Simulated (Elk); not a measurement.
# Zr (P6_3/mmc) in Elk: settings compared

The runs below take Zr through Wannier functions, band structure, with PBE, LDA.

Program: Elk 11.2.3 (patched build). These are calculated values, not measurements. Logs are shortened: lines on timing, memory, paths and dates and some standing lists are left out, and cuts for length are marked.

**1. The structure**

The structure is hexagonal, space group P6_3/mmc (No. 194). Conventional cell: a = 3.232 Å, b = 3.232 Å, c = 5.147 Å, α = 90.00°, β = 90.00°, γ = 120.00°. Zr (site symmetry -6m2) has 12 Zr at 3.18 to 3.23 Å as nearest neighbours.

**2. Wannier functions, PBE**

elk_wannier.in

```
tasks
  550

xctype
  20

rgkmax
  8.0

gmaxvr
  14.0

lmaxapw
  10

lmaxo
  10

nrmtscf
  1.5

nempty
  14

epspot
  1e-06

epsengy
  1e-05

maxscl
  120

stype
  3

swidth
  0.001837466

tshift
  .false.

seedname
  wannier

idxw90
  9-32

projw90
  .true.

lprojw90
  1 0 1 2 -1

num_iter
  1500

dis_num_iter
  600

xlwin
  conv_tol = 1e-9
  conv_window = 4
  num_print_cycles = 50
  dis_froz_max = 2.0
  dis_mix_ratio = 0.7

sppath
  './'

avec
  6.10759483479 0.00000000000 0.00000000000
  -3.05379741740 5.28933228289 0.00000000000
  0.00000000000 0.00000000000 9.72642036345

atoms
  1
  'Zr.in'
  2
  0.6666666667 0.3333333333 0.7500000000   0.000 0.000 0.000
  0.3333333333 0.6666666667 0.2500000000   0.000 0.000 0.000

ngridk
  5 5 3
```

Zr.in

```
 'Zr'                                       : spsymb
 'zirconium'                                : spname
  -40.0000                                  : spzn
   166291.1793                              : spmass
  0.316228E-06    2.6000    45.9575    600    : rminsp, rmt, rmaxsp, nrmt
  14                                        : nstsp
   1   0   1   2.00000  T                   : nsp, lsp, ksp, occsp, spcore
   2   0   1   2.00000  T
   2   1   1   2.00000  T
   2   1   2   4.00000  T
   3   0   1   2.00000  T
   3   1   1   2.00000  T
   3   1   2   4.00000  T
   3   2   2   4.00000  T
   3   2   3   6.00000  T
   4   0   1   2.00000  F
   4   1   1   2.00000  F
   4   1   2   4.00000  F
   4   2   2   2.00000  F
   5   0   1   2.00000  F
   1                                        : apword
    0.1500   0  F                           : apwe0, apwdm, apwve
   0                                        : nlx
   5                                        : nlorb
   0   2                                    : lorbl, lorbord
    0.1500   0  F                           : lorbe0, lorbdm, lorbve
    0.1500   1  F
   1   2                                    : lorbl, lorbord
    0.1500   0  F                           : lorbe0, lorbdm, lorbve
    0.1500   1  F
   2   2                                    : lorbl, lorbord
    0.1500   0  F                           : lorbe0, lorbdm, lorbve
    0.1500   1  F
   0   2                                    : lorbl, lorbord
    0.1500   0  F                           : lorbe0, lorbdm, lorbve
   -2.0002   0  T
   1   2                                    : lorbl, lorbord
    0.1500   0  F                           : lorbe0, lorbdm, lorbve
   -1.1708   0  T
```

elk_ground_state.in

```
tasks
  0

xctype
  20

rgkmax
  8.0

gmaxvr
  14.0

lmaxapw
  10

lmaxo
  10

nrmtscf
  1.5

nempty
  14

epspot
  1e-06

epsengy
  1e-05

maxscl
  120

stype
  3

swidth
  0.001837466

tshift
  .false.

sppath
  './'

avec
  6.10759483479 0.00000000000 0.00000000000
  -3.05379741740 5.28933228289 0.00000000000
  0.00000000000 0.00000000000 9.72642036345

atoms
  1
  'Zr.in'
  2
  0.6666666667 0.3333333333 0.7500000000   0.000 0.000 0.000
  0.3333333333 0.6666666667 0.2500000000   0.000 0.000 0.000

ngridk
  5 5 3
```

wannier.win

```
length_unit = bohr
num_wann =        18
num_bands =       24
num_iter =     1500
dis_num_iter =      600

trial_step =   0.1000000000E-02

begin unit_cell_cart
bohr
   6.107594835       0.000000000       0.000000000    
  -3.053797417       5.289332283       0.000000000    
   0.000000000       0.000000000       9.726420363    
end unit_cell_cart

begin atoms_frac
 Zr -0.3333333333      0.3333333333     -0.2500000000    
 Zr  0.3333333333     -0.3333333333      0.2500000000    
end atoms_frac

begin projections
 Zr:l=0;l=1;l=2
end projections

mp_grid =      5     5     3

begin kpoints
   0.000000000       0.000000000       0.000000000    
  0.2000000000       0.000000000       0.000000000    
  0.4000000000       0.000000000       0.000000000    
  0.2000000000      0.2000000000       0.000000000    
  0.4000000000      0.2000000000       0.000000000    
   0.000000000       0.000000000      0.3333333333    
  0.2000000000       0.000000000      0.3333333333    
  0.4000000000       0.000000000      0.3333333333    
  0.2000000000      0.2000000000      0.3333333333    
  0.4000000000      0.2000000000      0.3333333333    
  0.8000000000      0.8000000000      0.6666666667    
  0.6000000000      0.8000000000      0.6666666667    
  0.4000000000      0.8000000000      0.6666666667    
  0.2000000000      0.8000000000      0.6666666667    
   0.000000000      0.8000000000      0.6666666667    
  0.8000000000      0.6000000000      0.6666666667    
  0.6000000000      0.6000000000      0.6666666667    
  0.4000000000      0.6000000000      0.6666666667    
  0.2000000000      0.6000000000      0.6666666667    
   0.000000000      0.6000000000      0.6666666667    
  0.8000000000      0.4000000000      0.6666666667    
  0.6000000000      0.4000000000      0.6666666667    
  0.4000000000      0.4000000000      0.6666666667    
  0.2000000000      0.4000000000      0.6666666667    
   0.000000000      0.4000000000      0.6666666667    
  0.8000000000      0.2000000000      0.6666666667    
  0.6000000000      0.2000000000      0.6666666667    
  0.4000000000      0.2000000000      0.6666666667    
  0.2000000000      0.2000000000      0.6666666667    
   0.000000000      0.2000000000      0.6666666667    
  0.8000000000       0.000000000      0.6666666667    
  0.6000000000       0.000000000      0.6666666667    
  0.4000000000       0.000000000      0.6666666667    
  0.2000000000       0.000000000      0.6666666667    
   0.000000000       0.000000000      0.6666666667    
  0.8000000000      0.8000000000      0.3333333333    
  0.6000000000      0.8000000000      0.3333333333    
  0.4000000000      0.8000000000      0.3333333333    
  0.2000000000      0.8000000000      0.3333333333    
   0.000000000      0.8000000000      0.3333333333    
  0.8000000000      0.6000000000      0.3333333333    
  0.6000000000      0.6000000000      0.3333333333    
  0.4000000000      0.6000000000      0.3333333333    
  0.2000000000      0.6000000000      0.3333333333    
   0.000000000      0.6000000000      0.3333333333    
  0.8000000000      0.4000000000      0.3333333333    
  0.6000000000      0.4000000000      0.3333333333    
  0.4000000000      0.4000000000      0.3333333333    
  0.2000000000      0.4000000000      0.3333333333    
   0.000000000      0.4000000000      0.3333333333    
  0.8000000000      0.2000000000      0.3333333333    
  0.6000000000      0.2000000000      0.3333333333    
   0.000000000      0.2000000000      0.3333333333    
  0.8000000000       0.000000000      0.3333333333    
  0.6000000000       0.000000000      0.3333333333    
  0.8000000000      0.8000000000       0.000000000    
  0.6000000000      0.8000000000       0.000000000    
  0.4000000000      0.8000000000       0.000000000    
  0.2000000000      0.8000000000       0.000000000    
   0.000000000      0.8000000000       0.000000000    
  0.8000000000      0.6000000000       0.000000000    
  0.6000000000      0.6000000000       0.000000000    
  0.4000000000      0.6000000000       0.000000000    
  0.2000000000      0.6000000000       0.000000000    
   0.000000000      0.6000000000       0.000000000    
  0.8000000000      0.4000000000       0.000000000    
  0.6000000000      0.4000000000       0.000000000    
  0.4000000000      0.4000000000       0.000000000    
  0.2000000000      0.4000000000       0.000000000    
   0.000000000      0.4000000000       0.000000000    
  0.8000000000      0.2000000000       0.000000000    
  0.6000000000      0.2000000000       0.000000000    
   0.000000000      0.2000000000       0.000000000    
  0.8000000000       0.000000000       0.000000000    
  0.6000000000       0.000000000       0.000000000    
end kpoints

  conv_tol = 1e-9
  conv_window = 4
  num_print_cycles = 50
  dis_froz_max = 2.0
  dis_mix_ratio = 0.7
```

Potentials or basis: APW+lo.

Launch:

```
$ export OMP_NUM_THREADS=2; cp elk_ground_state.in elk.in; elk; cp elk_wannier.in elk.in; elk; wannier90.x wannier
```

INFO.OUT:

```text
┌─────────────────────────┐
│ Elk code version 11.2.3 │
└─────────────────────────┘

All units are atomic (Hartree, Bohr, etc.)

┌─────────────────────────────────────────────────┐
│ Ground-state run starting from atomic densities │
└─────────────────────────────────────────────────┘

Lattice vectors :
   6.107594835       0.000000000       0.000000000
  -3.053797417       5.289332283       0.000000000
   0.000000000       0.000000000       9.726420363

Reciprocal lattice vectors :
   1.028749529      0.5939488173      -0.000000000
   0.000000000       1.187897635       0.000000000
   0.000000000      -0.000000000      0.6459915439

Unit cell volume      :    314.2129682
Brillouin zone volume :   0.7894334052

Muffin-tin inner radius fraction :   0.1000000000E-01

Nuclei treated as point charges

Species : 1 (Zr)
 parameters loaded from : Zr.in
 name : zirconium
 nuclear charge    :   -40.00000000
 electronic charge :    40.00000000
 atomic mass :    166291.1793
 muffin-tin radius :    2.600000000
 number of radial points in muffin-tin :    897
 inner part over the whole radius :   0.9947731058E-02
 number on inner part of muffin-tin    :    644
 approximate nuclear radius :   0.8202877663E-04
 number of mesh points to nuclear radius :    328
 atomic positions (lattice), magnetic fields (Cartesian) :
  1 :  -0.33333333  0.33333333 -0.25000000    0.00000000  0.00000000  0.00000000
  2 :   0.33333333 -0.33333333  0.25000000    0.00000000  0.00000000  0.00000000

Total number of atoms per unit cell :    2
Total muffin-tin volume :    147.2443533
 ratio of muffin-tin to unit cell volume :   0.4686132279

Spin treatment :
 spin-unpolarised

Number of Bravais lattice symmetries :   24
Number of crystal symmetries         :   24
Crystal has inversion symmetry
Real symmetric eigensolver will be used

k-point grid :      5     5     3
k-point offset :    0.000000000       0.000000000       0.000000000
k-point set is reduced with full crystal symmetry group
Total number of k-points :       10

Muffin-tin radius times maximum |G+k| :    8.000000000
 using average radius
Maximum |G+k| for APW functions       :    3.076923077
Maximum (1/2)|G+k|²                   :    4.733727811
Maximum |G| for potential and density :    14.00000000
Constant for pseudocharge density :    9
[... 55 lines left out ...]
 Coulomb                     :     -14406.386844771
 Coulomb potential           :     -11403.822222614
 nuclear-nuclear             :     -856.31878109138
 electron-nuclear            :     -15715.594973269
 Madelung                    :     -8704.4757334639
 xc potential                :     -300.40566412048
 exchange                    :     -224.43734734254
 correlation                 :     -4.0995561320984
 electron entropic           :    -0.70370649666765E-03
 total energy                :     -7199.0254849204
[... 9 lines left out ...]
Charges :
 core                        :    56.00000000
 valence                     :    24.00000000
 interstitial                :    4.285664707
 muffin-tins (core leakage)
  species : 1 (Zr)
   atom 1                    :    37.85716765     (  0.1858708153E-05)
   atom 2                    :    37.85716765     (  0.1858708153E-05)
 total in muffin-tins        :    75.71433529
 total calculated charge     :    79.99999220
 total charge                :    80.00000000
 error                       :   0.7796676172E-05

┌─────────────────┐
│ Loop number : 2 │
└─────────────────┘

Energies :
 Fermi                       :     0.21993661748036
 sum of occupied eigenvalues :     -4268.3005068735
 electron kinetic            :      7435.8320850655
 core electron kinetic       :      7301.3079506489
 Coulomb                     :     -14406.422689457
 Coulomb potential           :     -11403.794707875
 nuclear-nuclear             :     -856.31878109138
 electron-nuclear            :     -15715.696101228
 Madelung                    :     -8704.5253355197
 xc potential                :     -300.33788406378
 exchange                    :     -224.44002459764
 correlation                 :     -4.0995539652547
 electron entropic           :    -0.70352951646923E-03
 total energy                :     -7199.1308864843
[... 9 lines left out ...]
Charges :
 core                        :    56.00000000
 valence                     :    24.00000000
 interstitial                :    4.283236499
 muffin-tins (core leakage)
  species : 1 (Zr)
   atom 1                    :    37.85838175     (  0.1856335853E-05)
   atom 2                    :    37.85838175     (  0.1856335853E-05)
 total in muffin-tins        :    75.71676350
 total calculated charge     :    79.99999221
 total charge                :    80.00000000
 error                       :   0.7791582917E-05

RMS change in Kohn-Sham potential (target) :   0.8260081623E-01 (  0.1000000000E-05)
Absolute change in total energy (target)   :   0.1054015639     (  0.1000000000E-04)

[... 12 loops left out; their totals and residuals stand in TOTENERGY.OUT and RMSDVS.OUT ...]

┌──────────────────┐
│ Loop number : 15 │
└──────────────────┘

Energies :
 Fermi                       :     0.33174474208144
 sum of occupied eigenvalues :     -4261.6190652527
 electron kinetic            :      7437.9732218140
 core electron kinetic       :      7300.8162862766
 Coulomb                     :     -14407.722921410
 Coulomb potential           :     -11401.621286945
 nuclear-nuclear             :     -856.31878109138
 electron-nuclear            :     -15720.619625277
 Madelung                    :     -8706.9122779376
 xc potential                :     -297.97100012213
 exchange                    :     -224.58145842428
 correlation                 :     -4.0989169198689
 electron entropic           :    -0.70912411972823E-03
 total energy                :     -7198.4307840642
[... 9 lines left out ...]
Charges :
 core                        :    56.00000000
 valence                     :    24.00000000
 interstitial                :    4.112434931
 muffin-tins (core leakage)
  species : 1 (Zr)
   atom 1                    :    37.94378253     (  0.1738506981E-05)
   atom 2                    :    37.94378253     (  0.1738506981E-05)
 total in muffin-tins        :    75.88756507
 total calculated charge     :    79.99999255
 total charge                :    80.00000000
 error                       :   0.7452836783E-05

RMS change in Kohn-Sham potential (target) :   0.5145371559E-08 (  0.1000000000E-05)
Absolute change in total energy (target)   :   0.6499475603E-05 (  0.1000000000E-04)

Convergence targets achieved

┌──────────────────┐
│ Loop number : 16 │
└──────────────────┘

Energies :
 Fermi                       :     0.33174474236180
 sum of occupied eigenvalues :     -4261.6190654529
 electron kinetic            :      7437.9732217652
 core electron kinetic       :      7300.8162863009
 Coulomb                     :     -14407.722921565
 Coulomb potential           :     -11401.621287051
 nuclear-nuclear             :     -856.31878109138
 electron-nuclear            :     -15720.619625461
 Madelung                    :     -8706.9122780399
 xc potential                :     -297.97100016755
 exchange                    :     -224.58145842898
 correlation                 :     -4.0989169196256
 electron entropic           :    -0.70912412849339E-03
 total energy                :     -7198.4307842727
[... 9 lines left out ...]
Charges :
 core                        :    56.00000000
 valence                     :    24.00000000
 interstitial                :    4.112434946
 muffin-tins (core leakage)
  species : 1 (Zr)
   atom 1                    :    37.94378253     (  0.1738508175E-05)
   atom 2                    :    37.94378253     (  0.1738508175E-05)
 total in muffin-tins        :    75.88756505
 total calculated charge     :    79.99999255
 total charge                :    80.00000000
 error                       :   0.7452839412E-05

┌──────────────────────────────┐
│ Self-consistent loop stopped │
└──────────────────────────────┘

Wrote STATE.OUT
```

Wall time 3.1 min (2 threads of Arm Neoverse V1, shared host); peak memory 0.12 GiB.

Results:

```
Free energy                          : -195879.2804 eV
Band gap on the k mesh               : none (metal or under the smearing width)
Total Wannier spread                 : 32.08 Å² over 18 functions
Density of states at the Fermi level : 2.46 states/eV per cell
```

Wannier centres (Å) and spreads (Å²):
```csv
function,x,y,z,spread
1,-1.652,0.160,-1.483,1.903
2,-1.089,0.653,-0.759,1.920
3,-2.349,0.924,-1.660,1.918
4,-1.601,1.536,-1.755,1.820
5,-1.623,0.929,-1.406,1.321
6,-2.124,0.667,-0.761,1.917
7,-1.639,1.635,-0.791,1.962
8,-0.903,0.855,-1.678,1.911
9,-1.578,1.028,-1.273,1.331
10,1.673,-0.205,1.325,1.806
11,1.976,-0.665,0.690,1.944
12,0.811,-0.791,0.933,1.997
13,1.481,-1.600,1.708,1.885
14,1.262,-0.679,1.935,1.972
15,1.593,-0.928,1.302,1.291
16,1.666,-1.571,0.810,1.892
17,2.443,-0.950,1.591,1.993
18,1.623,-0.983,1.289,1.302
```

Caveat: the k mesh is coarse (spacing up to 0.45 Å⁻¹), so the values aren't converged; the spread hadn't reached its minimum.

(Continued in part 2 of 2.)
